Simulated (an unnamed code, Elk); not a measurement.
## Density of states of YSe

```cif
data_structure
_symmetry_space_group_name_H-M 'Fm-3m'
_symmetry_Int_Tables_number 225
_cell_length_a 5.7568
_cell_length_b 5.7568
_cell_length_c 5.7568
_cell_angle_alpha 90.000
_cell_angle_beta 90.000
_cell_angle_gamma 90.000
_cell_volume 190.78
loop_
_atom_site_label
_atom_site_type_symbol
_atom_site_symmetry_multiplicity
_atom_site_Wyckoff_symbol
_atom_site_fract_x
_atom_site_fract_y
_atom_site_fract_z
_atom_site_occupancy
Y1 Y 4 b 0.50000 0.00000 0.00000 1
Se1 Se 4 a 0.00000 0.00000 0.00000 1
```

The runs use the primitive cell with vectors (0.000, 2.878, 2.878), (2.878, 0.000, 2.878), (2.878, 2.878, 0.000) Å, to which the k mesh refers.

It takes space group Fm-3m (No. 225, cubic). The conventional cell has a = 5.757 Å, b = 5.757 Å, c = 5.757 Å, α = 90.00°, β = 90.00°, γ = 90.00°. Around Y (site symmetry m-3m) lie 6 Se at 2.88 Å. Around Se (site symmetry m-3m) lie 6 Y at 2.88 Å.

The cell is the one relaxed in the Materials Project (mp-2637), not relaxed further here; entries there can be hypothetical.

Spin polarisation is left out, and whether a magnetic state lies lower isn't shown here.

Theory: Elk 11.2.3 with local patches, DFT, PBE, all-electron APW+lo, Dirac cores, scalar-relativistic bands.

The runs use a Γ-centred 9×9×9 k mesh, Fermi–Dirac smearing of 0.0272 eV, R·Kmax = 8 on the mean sphere radius, lmax = 10, no spin polarisation; the unnamed code's LAPW agrees with Elk's plain run of this crystal in finding no gap (where the two part, Elk's levels and gaps are left out).

States per eV and cell, averaged over 0.6 eV, from -7.3 to 5.9 eV, with energies (bin centres) from the Fermi level; empty bins are left out. The partial columns, the largest 5 alone, are parts inside the muffin-tin spheres by angular momentum, or the part between the spheres (interstitial), summed over atoms of an element.

```tsv
E (eV)	total	interstitial	Y d	Se p	Se d	Y p
-7.1	0.02	0.01	0.00	0.01	0.00	0.00
-6.5	0.64	0.31	0.03	0.26	0.00	0.01
-5.9	1.85	0.85	0.08	0.79	0.00	0.04
-5.3	1.26	0.54	0.07	0.58	0.00	0.05
-4.8	3.86	1.42	0.37	1.95	0.01	0.09
-4.2	2.21	0.78	0.17	1.18	0.01	0.05
-3.6	0.50	0.16	0.03	0.29	0.00	0.01
-3.0	0.03	0.01	0.00	0.02	0.00	0.00
-1.9	0.08	0.04	0.03	0.00	0.00	0.00
-1.3	0.31	0.17	0.11	0.02	0.02	0.00
-0.7	0.58	0.29	0.22	0.04	0.03	0.00
-0.1	1.02	0.49	0.40	0.06	0.05	0.00
0.5	1.37	0.63	0.56	0.08	0.06	0.01
1.0	1.34	0.55	0.61	0.05	0.07	0.01
1.6	2.58	0.90	1.35	0.11	0.11	0.01
2.2	3.51	1.12	1.93	0.15	0.12	0.02
2.8	3.41	1.04	1.85	0.18	0.11	0.04
3.3	2.33	0.77	1.14	0.15	0.09	0.06
3.9	1.25	0.48	0.45	0.09	0.08	0.06
4.5	0.74	0.30	0.20	0.08	0.06	0.04
5.1	1.61	0.62	0.48	0.19	0.13	0.09
5.7	0.60	0.24	0.18	0.07	0.05	0.04
```

(1) Which of the resolved shells contributes most within 0.3 eV of the Fermi level?

Answers

(1) Y d, with 39 % of all states there; Se p follows with 6 %.

Wall times with 2 atoms in the input: unnamed code, 21 s, on one thread (processor not recorded). The unnamed code was a development build.
